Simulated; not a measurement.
The system is YNi2B2C.

```
Y Ni C B
1.0
    -1.77439    1.77439    5.18626
     1.77439   -1.77439    5.18626
     1.77439    1.77439   -5.18626
Y Ni C B
1 2 1 2
Direct
  0.50000 0.50000 0.00000
  0.25000 0.75000 0.50000
  0.75000 0.25000 0.50000
  0.00000 0.00000 0.00000
  0.85610 0.85610 0.00000
  0.14390 0.14390 0.00000
```

The cell is a database's computed one.

| Property | Result |
| --- | --- |
| Program | unnamed code |
| Task | single point |
| Functional | PBE |
| Potentials or basis | built-in PAW |
| Cutoff | 420 eV (not typed: the program's choice for these potentials) |
| k mesh | 11 × 11 × 11 |
| Occupations | fermi-dirac, width 0.05 eV |
| Spin | collinear spin, ferromagnetic start |
| Starting moments | [0.0, 1.0, 1.0, 0.0, 0.0, 0.0] μB |

On this cell: pressure 0.2 GPa; largest force 0.016 eV/Å; net moment 0.00 μB per cell; band gap on the k mesh none (metal or under the smearing width).

The same run follows on a disturbed copy (atoms moved at random, drawn with an rms of 0.05 Å):

```
Y Ni C B
1.0
    -1.77439    1.77439    5.18626
     1.77439   -1.77439    5.18626
     1.77439    1.77439   -5.18626
Y Ni C B
1 2 1 2
Cartesian
  0.0233 0.0200 5.1668
  1.7604 -0.0496 2.5757
  -0.0162 1.7691 2.6125
  0.0899 -0.0038 -0.0053
  0.0287 -0.0105 8.8201
  -0.0087 0.0619 1.5100
```

Task: What changes?

Result: The energy (extrapolated to zero smearing) moves by +18.2 meV/atom; pressure -0.4 GPa; largest force 1.364 eV/Å; net moment 0.00 μB per cell; band gap on the k mesh none (metal or under the smearing width).

Forces in eV/Å, atoms in the order of the input:
```
Y    0.289 -0.169  0.081
Ni   0.120  0.653 -0.030
Ni   0.352  0.027 -0.329
C   -0.559  0.154 -0.384
B   -0.286 -0.120  1.328
B    0.084 -0.545 -0.666
```

Stress tensor (GPa, compression positive):
```
 1.64 -0.22 -0.64
-0.22  0.99  0.02
-0.64  0.02 -3.92
```

Caveats: the starting moments weren't kept.

Of two timed runs behind this (PBE single point; inputs of 6 atoms), the shorter took 28 s of wall time and the longer 3.8 min, on 2 threads of Intel Xeon at 2.7 GHz. Launch command: `dft run input.yaml --threads 2 --pin off --max-ram 5120MiB --backend cpu --events-out ev --progress --plain --runs-dir out`. The hosts were shared with other jobs. The program was a development build.
